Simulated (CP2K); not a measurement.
Runs of CP2K 2026.2 on ZnPt. It takes space group P4/mmm (No. 123, tetragonal). Conventional cell: a = 2.864 Å, b = 2.864 Å, c = 3.510 Å, α = 90.00°, β = 90.00°, γ = 90.00°. Pt (site symmetry 4/mmm) is surrounded by 8 Zn at 2.68 Å and 4 Pt at 2.86 Å. Around Zn (site symmetry 4/mmm) lie 8 Pt at 2.68 Å and 4 Zn at 2.86 Å. 

```csv
potentials or basis,ADDED_MOS,gap on the mesh (eV),pressure (GPa)
"POTENTIAL_UZH Pt GTH-PBE-q18, Zn GTH-PBE-q12; DZVP-MOLOPT-PBE-GTH basis",[13],none,3.6
"GTH_POTENTIALS Pt GTH-PBE-q18, Zn GTH-PBE-q12; TZVP-MOLOPT-SR-GTH basis",[13],none,3.3
"GTH_POTENTIALS Pt GTH-PBE-q18, Zn GTH-PBE-q12; SZV-MOLOPT-SR-GTH basis",[4],none,(a)
"POTENTIAL_UZH Pt GTH-PBE-q18, Zn GTH-PBE-q12; TZVP-MOLOPT-PBE-GTH basis",[13],none,3.2
"POTENTIAL_UZH Pt GTH-PBE-q18, Zn GTH-PBE-q12; TZV2P-MOLOPT-PBE-GTH basis",[13],none,3.2
"POTENTIAL_UZH Pt GTH-PBE-q18, Zn GTH-PBE-q12; ccGRB-D basis",[13],none,6.6
"GTH_POTENTIALS Pt GTH-PBE-q18, Zn GTH-PBE-q12; DZVP-MOLOPT-SR-GTH basis",[13],none,3.6
```

Alike in all rows: task atomic charges; level PBE; no spin polarisation; cell as given; k mesh 9 × 9 × 8; smearing fermi-dirac 0.05 eV.

**Question.** Estimate the missing entries.

**Answer.** (a) 12.2.

Caveats: the basis of atomic orbitals isn't converged, which shifts pressures, moduli and gaps; a minimal basis gives rough bond lengths, pressures and levels (some runs).

A k mesh can miss the band edges, and the runs leave out spin-orbit coupling on Pt.

A gap of «none» marks a metal or a gap under the smearing width.

Time and hardware: 7 timed runs behind this (inputs of 2 atoms) needed 11 s to 3 min of wall time each (median 61 s), on one thread of Arm Neoverse V2. Launch command: `OMP_NUM_THREADS=1 cp2k.psmp -i znpt_charges.inp -o znpt_charges.out`. The hosts were shared with other jobs.
